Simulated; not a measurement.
Runs of the program on SnS2 (Berndtite-2T). It takes space group P-3m1 (No. 164, trigonal). Conventional cell: a = 3.639 Å, b = 3.639 Å, c = 5.868 Å, α = 90.00°, β = 90.00°, γ = 120.00°. Sn (site symmetry -3m) has 6 S at 2.56 Å as nearest neighbours. Around S (site symmetry 3m) lie 3 Sn at 2.56 Å.

| task | level | potentials or basis | spin | cell | cutoff (eV) | smearing | gap on the mesh (eV) | pressure (GPa) | largest force (eV/Å) |
| --- | --- | --- | --- | --- | --- | --- | --- | --- | --- |
| ladder of functionals | revPBE | built-in PAW | off | as given | 420 | fixed | (b) | 5.8 | (a) |
| single point | PBE | JTH PAW | off | as given | 6600 | fermi-dirac 0.15 eV | 1.47 | 4.3 | 0.24 |
| single point | PBE | built-in PAW | off | atoms moved at random, drawn with an rms of 0.05 Å | 420 | fermi-dirac 0.05 eV | 1.45 | 5.0 | 0.89 |
| electron localisation function | PBE | built-in PAW | SOC, no magnetisation | as given | 420 | fixed | 1.46 | 4.3 | 0.24 |

Alike in all rows: k mesh 8 × 8 × 5.

Problem. Estimate the missing entries.

Solution. (a) 0.27; (b) 1.53.

Caveats: odd divisions of the mesh miss points on the zone boundary, where band edges often lie, so the gap on the mesh can be too wide; spin-orbit coupling is left out, which moves the levels of the heavy elements (some runs); this functional lacks dispersion, which binds the layers, so the pressure and a relaxed spacing across them are unreliable (some runs); the PAW data sets come from PBE, with cores solved anew for the run's functional, which leaves a small shift of forces and pressure (some runs).

A k mesh can miss the band edges, and rows without SOC leave out spin-orbit coupling on Sn.

Time and hardware: 4 timed runs behind this (inputs of 3 atoms) needed 1.6 to 67 s of wall time each, on 1 to 2 threads of Arm Neoverse V2 or Intel Xeon at 2.3 GHz. Launch command of the longest: `dft run input.yaml --threads 2 --pin off --max-ram 5120MiB --backend cpu --events-out ev --progress --plain --runs-dir out`. The hosts were shared with other jobs. The program was a development build.
